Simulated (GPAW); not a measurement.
# Fe (P6_3/mmc) in GPAW: single point with PBE+U

Aim: the single point of Fe with PBE+U.

All numbers are computed with GPAW 26.7.0; they aren't measurements. Logs are shortened: lines on timing, memory, paths and dates and some standing lists are left out, and cuts for length are marked. The log counts tension as positive stress, the text compression.

### 1 The undisturbed crystal

The structure is hexagonal, space group P6_3/mmc (No. 194). The conventional cell has a = 2.434 Å, b = 2.434 Å, c = 3.842 Å, α = 90.00°, β = 90.00°, γ = 120.00°. Around Fe (site symmetry -6m2) lie 12 Fe at 2.38 to 2.43 Å.

This isn't the form of Fe at room conditions, which is bcc.

### 2 Single point, PBE+U, collinear spin, ferromagnetic start (atoms moved at random, drawn with an rms of 0.1 Å)

run.py

```python
from ase.dft.bandgap import bandgap
from ase.io import read, write
from ase.units import Bohr, GPa
from gpaw import GPAW, PW
from gpaw.elf import elf_from_dft_calculation

atoms = read('POSCAR')
atoms.set_initial_magnetic_moments([3.0, 3.0])

calc = GPAW(mode=PW(600),
            xc='PBE',
            kpts={'size': (12, 12, 7), 'gamma': True},
            occupations={'name': 'methfessel-paxton', 'width': 0.2, 'order': 1},
            setups={'Fe': ':d,4.0'},
            nbands=19,
            convergence={'density': 1e-05, 'energy': 1e-05},
            maxiter=150,
            txt='gpaw.txt')
atoms.calc = calc
energy = atoms.get_potential_energy()
forces = atoms.get_forces()
stress = atoms.get_stress()
calc.write('gs.gpw')
write('result.traj', atoms)
print(f'Energy: {energy:.6f} eV')
print('Forces (eV/A):')
print(forces.round(4))
print('Stress (GPa):', (stress / GPa).round(3))
print('Moments:', calc.get_magnetic_moments().round(3))
print('Fermi level:', round(calc.get_fermi_level(), 4), 'eV')
print(f'Gap: {bandgap(calc)[0]:.4f} eV, direct: {bandgap(calc, direct=True)[0]:.4f} eV')

# fields on the real-space grid
write('density.cube', atoms, data=calc.get_pseudo_density() * Bohr**3)
write('potential.cube', atoms, data=calc.get_electrostatic_potential())
write('spin.cube', atoms, data=(calc.get_pseudo_density(spin=0) - calc.get_pseudo_density(spin=1)) * Bohr**3)
write('elf.cube', atoms, data=elf_from_dft_calculation(calc).data)
```

POSCAR

```
Fe
1.0
    2.4341575853      0.0000000000      0.0000000000
   -1.2170787927      2.1080423057      0.0000000000
    0.0000000000      0.0000000000      3.8419344700
Fe
2
Direct
    0.6608820000      0.2772110000      0.7438140000
    0.3306320000      0.6514680000      0.2255600000
```

Potentials or basis: GPAW PAW data sets (gpaw-data 1.2.1), pw.

Command:

```bash
$ OMP_NUM_THREADS=1 python run.py
```

gpaw.txt:

```text
__  _  _
 | _ |_)|_||  |
 |__||  | ||/\| - 26.7.0

Input parameters:
  mode=PW(ecut=600.0),
  convergence={'density': 1e-05, 'energy': 1e-05},
  kpts=MonkhorstPack(size=(12, 12, 7), gamma=True),
  maxiter=150,
  nbands=19,
  occupations=Occupations(name='methfessel-paxton', width=0.2, order=1),
  setups={'Fe': ':d,4.0'},
  xc=XC(name='PBE')

Diagonalizing LCAO Hamiltonian
Converting LCAO to pw mode

          Fe

        Fe

Atoms  # Å, Bohr magnetons
|   | symbol |        x |        y |        z |    initial magnetic moments |
|---|--------|----------|----------|----------|-----------------------------|
| 0 |     Fe | 1.271303 | 0.584373 | 2.857685 | ( 0.0000,  0.0000,  3.0000) |
| 1 |     Fe | 0.011923 | 1.373322 | 0.866587 | ( 0.0000,  0.0000,  3.0000) |

Unit cell  # Å
| periodic |         x |        y |        z |  lengths |     angles |
|----------|-----------|----------|----------|----------|------------|
|      yes |  2.434158 | 0.000000 | 0.000000 | 2.434158 |  90.000000 |
|      yes | -1.217079 | 2.108042 | 0.000000 | 2.434158 |  90.000000 |
|      yes |  0.000000 | 0.000000 | 3.841934 | 3.841934 | 120.000000 |

Number of symmetries: 1
Symmetry operations  # r_c * U_cc + t_c -> r_c
|   | kind |            matrix            |
|---|------|------------------------------|
| 0 |  E   |  1, 0, 0,  0, 1, 0,  0, 0, 1 |

BZ-sampling:
  Number of BZ points: 1008
  Number of IBZ points: 506

  Monkhorst-Pack size: [12, 12, 7]
  Monkhorst-Pack shift: [0.041666666666666664, 0.041666666666666664, 0.0]

K-points  # in reciprocal-cell coordinates
|     |                                coordinates |     weight |
|-----|--------------------------------------------|------------|
|   0 | ( -0.00000000,  -0.00000000,   0.00000000) | 0.00099206 |
|   1 | ( -0.00000000,  -0.00000000,   0.14285714) | 0.00198413 |
|   2 | ( -0.00000000,  -0.00000000,   0.28571429) | 0.00198413 |
|   3 | ( -0.00000000,  -0.00000000,   0.42857143) | 0.00198413 |
|   4 | ( -0.00000000,   0.08333333,  -0.42857143) | 0.00198413 |
|   5 | ( -0.00000000,   0.08333333,  -0.28571429) | 0.00198413 |
|   6 | ( -0.00000000,   0.08333333,  -0.14285714) | 0.00198413 |
|   7 | ( -0.00000000,   0.08333333,   0.00000000) | 0.00198413 |
|   8 | ( -0.00000000,   0.08333333,   0.14285714) | 0.00198413 |
|   9 | ( -0.00000000,   0.08333333,   0.28571429) | 0.00198413 |
| ... |                                            |            |
| 505 | (  0.50000000,   0.50000000,   0.42857143) | 0.00198413 |

Plane wave coefficients: 693
Cutoff: 600.0 eV

Spin-components: 2 (collinear spins)
Bands:           19
Projectors:      12
Spin-degeneracy: 1
Datatype:        complex128

Parallelization:
  kpt:    1
  domain: 1
  band:   1

Density:
  Valence electrons: 16.0
  Components: 2
  Grid points: [14 14 24]
  Charge: 0.0  # |e|

Potential:
  Grid points: [14 14 24]

species:
  Fe:
    name:    Iron
    Z:       26.0
    valence: 8
    core:    18
    charge:  0.0  # [|e|]
    Hubbard: {U: 4.0,  # eV
              l: 2,
              scale: True}
    compensation charges:
      type: gauss
      rc: 0.33  # [Å]
      lmax: 2
    cutoffs:
      filter: 2.06  # [Å]
      core: 2.67  # [Å]
    projectors
    | kind |    occ | energy [eV] | rcut [Å] |
    |------|--------|-------------|----------|
    |   4s |  2.000 |      -5.291 |    1.164 |
    |   4p |  0.000 |      -1.326 |    1.058 |
    |   3d |  6.000 |      -7.505 |    1.058 |
    |    s |        |      21.920 |    1.164 |
    |    p |        |      25.885 |    1.058 |
    |    d |        |      19.706 |    1.058 |

    Using partial waves for Fe as LCAO basis

Reference energy: -69238.909200  # eV

eigensolver:
  PPCG
  Converge bands: occupied
  niter=2

density mixing:
  MSR1-Mixer
  Pratt-step length: 0.05
  Maximum mixing coefficient: 0.75
  Old densities: 10
  SVD Regularization: 0.005
  Good broyden scale: 1.0
  Trust region scale: 1.0
  Backstep threshold: 4.0
  History deletion threshold: 6.0
  Fourier metric: weight=20.0, sigma=0.015

occupation numbers:
  Methfessel-Paxton:
    width: 0.2000  # eV
    order: 1

poisson solver:
  ecut: 4800.0  # eV

xc functional:
  name: PBE with 2 nearest neighbor stencil

convergence criteria:
- Maximum integral of absolute [dens]ity change: 1e-05 electrons / valence electron
- Maximum [total energy] change in last 3 cyles: 1e-05 eV / valence electron
- Maximum integral of absolute [eigenst]ate change: 4e-08 eV^2 / valence electron
maximum number of iterations: 150

SCF iterations
|iter     | |      energy | eigst |  dens |  magmom |
|---------|-|-------------|-------|-------|---------|
|iter:   1| |  -10.790436 | +0.29 |       |  +6.0106|
|iter:   2| |  -10.827403 | -1.81 | -0.99 |  +5.9946|
|iter:   3| |  -11.288079 | -1.28 | -1.01 |  +5.7269|
|iter:   4| |  -11.322027 | -1.85 | -1.44 |  +5.6737|
|iter:   5| |  -11.345379 | -2.70 | -1.65 |  +5.6217|
|iter:   6| |  -11.350374 | -3.70 | -1.99 |  +5.6181|
|iter:   7| |  -11.347946 | -4.20 | -1.86 |  +5.6155|
|iter:   8| |  -11.356730 | -3.87 | -2.32 |  +5.6187|
|iter:   9| |  -11.364182 | -3.96 | -2.49 |  +5.6195|
|iter:  10| |  -11.370149 | -3.80 | -2.56 |  +5.6188|
|iter:  11| |  -11.373869 | -4.13 | -2.62 |  +5.6093|
|iter:  12| |  -11.376821 | -4.10 | -2.83 |  +5.6042|
|iter:  13| |  -11.376851 | -4.43 | -2.97 |  +5.6087|
|iter:  14| |  -11.378659 | -4.17 | -2.92 |  +5.6060|
|iter:  15| |  -11.379577 | -4.49 | -3.06 |  +5.6088|
|iter:  16| |  -11.379514 | -4.31 | -3.22 |  +5.6066|
|iter:  17| |  -11.379685 | -4.30 | -3.02 |  +5.6067|
|iter:  18| |  -11.379824 | -5.49 | -3.28 |  +5.6062|
|iter:  19| |  -11.379886 | -5.37 | -3.49 |  +5.6057|
|iter:  20| |  -11.379919c| -5.75 | -3.74 |  +5.6052|
|iter:  21| |  -11.379949c| -5.80 | -3.64 |  +5.6054|
|iter:  22| |  -11.379953c| -6.82 | -3.96 |  +5.6055|
|iter:  23| |  -11.379954c| -7.20 | -4.12 |  +5.6056|
|iter:  24| |  -11.379954c| -7.48c| -4.27 |  +5.6057|
|iter:  25| |  -11.379955c| -7.02 | -4.46 |  +5.6057|
|iter:  26| |  -11.379955c| -7.34 | -4.56 |  +5.6057|
|iter:  27| |  -11.379955c| -7.80c| -4.67 |  +5.6057|
|iter:  28| |  -11.379955c| -7.94c| -5.10c|  +5.6057|

Converged in 28 steps
Energy contributions relative to reference atoms: (reference = -69238.909200)

Energy contributions:
  Kinetic:          74.979388
  Coulomb:         -61.117432
  Zero:              0.060127
  External:          0.000000
  Xc:              -25.302402
  Entropy:           0.000546
  Spinorbit:         0.000000
  ----------------------------
  Free energy:     -11.379773
  Extrapolated:    -11.379955

dipole moment: (0.299883, -0.671183, -0.491044)  # |e|*Ang

Total magnetic moment: (0.000000, 0.000000, 5.605686)

Local magnetic moments
|        x |        y |        z |
|----------|----------|----------|
| 0.000000 | 0.000000 | 2.896902 |  # Fe   0
| 0.000000 | 0.000000 | 2.896901 |  # Fe   1

Fermi level: 13.147
Eigenvalues  # (at kpt = [-0.000, -0.000, 0.000])
| band index |      eig [eV] | occ [0-1] |      eig [eV] | occ [0-1] |
|------------|---------------|-----------|---------------|-----------|
|          0 |         2.999 |     1.000 |         3.143 |     1.000 |
|          1 |         5.630 |     1.000 |         8.004 |     1.000 |
|          2 |         7.906 |     1.000 |        12.173 |     1.000 |
|          3 |         8.047 |     1.000 |        12.938 |     1.029 |
|          4 |         8.314 |     1.000 |        13.408 |    -0.035 |
|          5 |         8.337 |     1.000 |        13.454 |    -0.026 |
[... 8 lines left out ...]
|         14 |        37.609 |     0.000 |        37.595 |     0.000 |
|         15 |        37.686 |     0.000 |        38.767 |     0.000 |
|        ... |               |           |               |           |
|         18 |        38.015 |     0.000 |        40.083 |     0.000 |

No gap
No difference between direct/indirect transitions

Forces  # eV/Ang
|        x |        y |        z |
|----------|----------|----------|
|  0.17358 | -0.13488 | -2.06301 |  # Fe   0
| -0.17358 |  0.13488 |  2.06301 |  # Fe   1

Stress tensor  # eV/Ang^3
|         x |         y |         z |
|-----------|-----------|-----------|
| -0.406911 | -0.019258 |  0.005781 |
| -0.019258 | -0.476884 | -0.014669 |
|  0.005781 | -0.014669 | -0.718473 |

# Writing to gs.gpw (mode='')
```

It took 17 min on 1 thread of Arm Neoverse N1, shared host; peak memory 0.41 GiB.

Results:

| Quantity | Value |
| --- | --- |
| Free energy | -11.3798 eV |
| Pressure | 85.6 GPa |
| Largest force | 2.075 eV/Å |
| Band gap on the k mesh | none (metal or under the smearing width) |
| Net moment | 5.61 μB per cell |
| Site moments | Fe +2.90 μB |

Forces in eV/Å, atoms in the order of the input:
```
Fe   0.174 -0.135 -2.063
Fe  -0.174  0.135  2.063
```

Levels at points of the mesh, in eV from the Fermi level:
Spin up:
```
           k point  band 8  band 9  band 10  band 11  band 12  band 13  band 14  band 15
(0.00, 0.00, 0.00)   -4.47   -4.20    -3.08    -2.65    -0.34     7.22    21.28    24.46
(0.00, 0.50, 0.00)   -2.79   -2.60    -2.45     0.85     2.71    10.39    11.59    12.53
(0.50, 0.00, 0.00)   -2.76   -2.61    -2.45     0.52     3.09     9.98    11.05    12.84
(0.50, 0.50, 0.00)   -2.75   -2.63    -2.44     0.33     3.43     9.67    10.64    13.08
```
Spin down:
| k point | band 2 | band 3 | band 4 | band 5 | band 6 | band 7 | band 8 | band 9 |
| --- | --- | --- | --- | --- | --- | --- | --- | --- |
| (0.00, 0.00, 0.00) | -5.14 | -0.97 | -0.21 | 0.26 | 0.31 | 0.78 | 1.13 | 1.70 |
| (0.00, 0.50, 0.00) | -3.94 | -2.83 | -2.40 | -0.36 | 0.11 | 0.79 | 3.34 | 3.72 |
| (0.50, 0.00, 0.00) | -3.87 | -2.81 | -2.50 | -0.19 | 0.39 | 0.86 | 3.46 | 3.70 |
| (0.50, 0.50, 0.00) | -3.78 | -2.85 | -2.47 | 0.14 | 0.46 | 1.08 | 3.58 | 3.61 |

Caveat: the pressure on the cell as given is tens of GPa; this smearing can pin the Fermi level at a band edge; the U is typed as a test and isn't derived for this compound; forces of over 1 eV/Å show positions far from the minimum, so gaps and moduli don't describe the material at rest. The state reached can hang on the start; a lower one may exist.
